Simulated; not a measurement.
## Notes on PbCN2

```yaml
crystal:
  lattice:
    - [5.56486, 0.00000, 0.00000]
    - [0.00000, 11.75706, 0.00000]
    - [0.00000, 0.00000, 3.87526]
  atoms:
    - { symbol: N, position: [0.43000, 0.14400, 0.47500] }
    - { symbol: N, position: [0.57000, 0.85600, 0.97500] }
    - { symbol: N, position: [0.07000, 0.64400, 0.97500] }
    - { symbol: N, position: [0.93000, 0.35600, 0.47500] }
    - { symbol: C, position: [0.62000, 0.10200, 0.46000] }
    - { symbol: C, position: [0.38000, 0.89800, 0.96000] }
    - { symbol: C, position: [0.88000, 0.60200, 0.96000] }
    - { symbol: C, position: [0.12000, 0.39800, 0.46000] }
    - { symbol: Pb, position: [0.10710, 0.13590, 0.00000] }
    - { symbol: Pb, position: [0.89290, 0.86410, 0.50000] }
    - { symbol: Pb, position: [0.39290, 0.63590, 0.50000] }
    - { symbol: Pb, position: [0.60710, 0.36410, 0.00000] }
    - { symbol: N, position: [0.82600, 0.05900, 0.45000] }
    - { symbol: N, position: [0.17400, 0.94100, 0.95000] }
    - { symbol: N, position: [0.67400, 0.55900, 0.95000] }
    - { symbol: N, position: [0.32600, 0.44100, 0.45000] }
```

Level: PBE, no spin polarisation; 420 eV; 5×3×7 Γ-centred mesh; fermi-dirac occupations (width 0.1 eV); the program, fixed geometry.

Stress: The pressure is 7.0 GPa (compression positive), so with the atoms held at these fractions the cell would first expand; the forces are large, so a full relaxation may end otherwise. The principal stresses 1.5, 5.5, 14.0 GPa differ, so its shape would change too.
Electronic structure: The gap on the k mesh is 1.90 eV; the mesh may miss the band edges, so the true gap of this level can be smaller.
Formation energy: 0.18 eV an atom against the elements' usual phases (free molecules for gases, crystals otherwise, with no correction for O₂ or N₂), so at this geometry it isn't bound against them. Relaxing would lower it.
Forces: The largest is on N4 (and as large on other atoms): 4.55 eV/Å, components (-4.09, -1.97, 0.08). It makes 178° with the line to a nearest neighbour, C8 at 1.17 Å, pointing away from it.

Origin: a database entry at a rescaled volume. Caveats: an odd or shifted mesh can miss the band edges, so this level's true gap may be smaller; no spin-orbit coupling, which can shift this gap by tenths of an eV; forces this large suggest misplaced atoms in the database entry; atoms or cell far from equilibrium.

Time and hardware: the run behind this (16 atoms in its input) took 3.8 min (wall time) on one thread (processor not recorded). The program was a development build.
